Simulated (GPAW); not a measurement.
CuO (Tenorite):

```
Cu O
1.0
     2.34465   -1.71340    0.00000
     2.34465    1.71340    0.00000
    -0.86055    0.00000    5.05944
Cu O
2 2
Direct
  0.49680 0.00320 0.50000
  0.00320 0.49680 0.00000
  0.40560 0.57140 0.75370
  0.57140 0.40560 0.25370
```

Program: GPAW 26.7.0. Alike in all runs: no spin polarisation; cell as given; smearing fermi-dirac 0.05 eV.

Task: Order these runs on this cell by their pressure, lowest first.
A. level PBEsol; potentials or basis PAW data sets generated in the run's folder for this functional, pw; k mesh 10 × 10 × 5; cutoff (eV) 800; maxiter 150; mesh quality not flagged
B. level LDA+U; potentials or basis the program's PAW data sets (release 1.2.1) made for this functional, pw; U Cu d U = 4.5 eV; k mesh 8 × 8 × 4; cutoff (eV) 600; maxiter 120; convergence default; mesh quality not flagged
C. level LDA; potentials or basis the program's PAW data sets (release 1.2.1) made for this functional, pw; k mesh 6 × 6 × 4; cutoff (eV) 800; maxiter 150; band path GYFLI,I1ZF1,YX1,XGN,MG; band points 60; mesh quality coarse

Result: B (-13.1 GPa), C (-8.0 GPa), A (-0.1 GPa).

Caveats: some runs use coarse meshes; the run has no spin polarisation; the cutoff is short for stress and forces, so pressures can be off by a GPa or more (some runs); U without spin polarisation on a metal has little footing (some runs).

Not every run made on this cell is shown here.

Wall-clock times with 4 atoms in the input: LDA band structure, 2.3 min on one thread of Arm Neoverse V2; LDA+U single point, 2.5 min on one thread of Arm Neoverse V1; PBEsol single point, 6.5 min on one thread of Arm Neoverse V1. The times give a sense of scale, and aren't a controlled comparison. The hosts were shared with other jobs.
